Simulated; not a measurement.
## ZrN: strain energy, fitted

ZrN, P6_3/mmc, a = 3.163 Å, c = 5.440 Å. This isn't the usual stable structure of the compound. The program: PBEsol, PAW, 420 eV, Γ-centred 18×18×10 mesh on 4 atoms, Gaussian smearing 0.10 eV; no spin polarisation. Series: strain along c alone, the other axes held, atoms fixed by symmetry; x is the strain in per cent. y is the free energy over the unstrained cell, V0 = 11.785 Å³/atom.

```
x (%) y (meV/atom)
 -6.0         80.02
 -4.0         34.44
 -2.0          8.42
  0.0          0.00
  2.0             ?
  4.0         30.06
  6.0         65.68
```

Q: Fit y = c2 x² + c3 x³ to the other rows, turn c2 into a modulus, and predict the missing energy.

A: Least squares on the rows shown. y = 2.0224 x² − 0.033282 x³. In eV per unit strain² c2 is 20.22; this is C33 with relaxed ions (E = ½ C33 V0 ε²): 2 × 20.22 × 160.2 / (11.785) = 550 GPa. The unstrained cell keeps some stress along the strain, worth a slope of -0.07 meV/atom per %, which the form leaves out. At x = 2.0 the fit asked for gives 7.82 meV/atom. The run gave 7.71 meV/atom, so the fit is 0.11 meV/atom too high, within twice the rms miss on the fitted rows (0.09 meV/atom).

Run times: 7 of the runs behind this (PBEsol single point; inputs of 4 atoms) took 4.8 to 7.1 s of wall time each (median 5 s), on one thread of Intel Xeon 6975P-C (Granite Rapids). The hosts were shared, so the times are rough. The program was a development build.
